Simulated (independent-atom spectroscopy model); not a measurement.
# KAgF₄: microprobe k-ratios

Material: KAgF₄, density 3.75 g/cm³ (from a cell in the Crystallography Open Database). k-ratios are calculated against notional pure-element standards by Monte Carlo with 8000 tracks; absorption is included, secondary fluorescence is not, and H to Be give no line. Absorption of lines under 1 keV comes from tables that are poor there, so their k-ratios are uncertain by tens of per cent; lines near an edge of the matrix are ill-defined too.

Beam 15 keV at normal incidence, take-off angle 52.5°.

| line | mass share (%) | k-ratio | k / mass fraction | escaping fraction | mean depth (nm) |
| --- | --- | --- | --- | --- | --- |
| K Kα | 17.5 | 0.180 | 1.03 | 0.94 | 430 |
| Ag Lα | 48.4 | 0.431 | 0.89 | 0.92 | 430 |
| F Kα | 34.1 | 0.122 | 0.36 | 0.25 | 500 |

Run: 0.57 s of CPU time on 1 thread of Intel(R) Xeon(R) Processor @ 2.60GHz (shared host), peak memory 0.87 GiB. The time includes the standards where they had not yet been cached.
